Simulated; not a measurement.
## Calculated with an electronic-structure code: HoBi, single run

The command:

```bash
dft run input.yaml --threads 1 --pin off --max-ram 2560MiB --backend cpu --events-out ev --progress --plain --runs-dir out
```

input.yaml:

```yaml
crystal:
  lattice:
    - [3.12200877, 6.24401754, 3.12200877]
    - [3.12200877, 0.0, 3.12200877]
    - [-3.12200877, 0.0, 3.12200877]
  atoms:
    - { symbol: Ho, position: [0.0, 0.0, 0.0], spin: 4.0 }
    - { symbol: Ho, position: [0.5, 0.0, 0.5], spin: 4.0 }
    - { symbol: Bi, position: [0.0, 0.5, 0.5] }
    - { symbol: Bi, position: [0.5, 0.5, 0.0] }
kpoints:
  mp_grid: { grid: [5, 5, 5], shift: [0, 0, 0] }
magnetization:
  spin_polarized: many
scf:
  occupations: { method: fermi_dirac }
  max_iter: 80
hamiltonian:
  pseudopotentials: { kind: paw }
  xc: pbe
  hubbard:
    projectors: all-electron-ortho-atomic
    sites: [{ species: Ho, l: f, u_eff: 5.54 }]
basis:
  ecutwfc: 420
output:
  forces: true
  stress: true
  eigenvalues: true
```

Origin of the cell: a database entry, scaled a little.

Output:

```
Error: YAML parse error: error: line 14 column 19: invalid boolean (strict mode expects true/false)
  --> <input>:14:19
   |
12 |   mp_grid: { grid: [5, 5, 5], shift: [0, 0, 0] }
13 | magnetization:
14 |   spin_polarized: many
   |                   ^ invalid boolean (strict mode expects true/false)
15 | scf:
16 |   occupations: { method: fermi_dirac }
   |
```

Question: What went wrong?

Answer: It holds a value of the wrong type: `magnetization.spin_polarized` typed as many. The input was rejected before any iteration.

Run time: the run behind this (4 atoms in its input) lasted 0.01 s of wall time on one thread of AMD EPYC 9R45 (Zen 5). The host was shared, so the time is rough. The program was a development build.
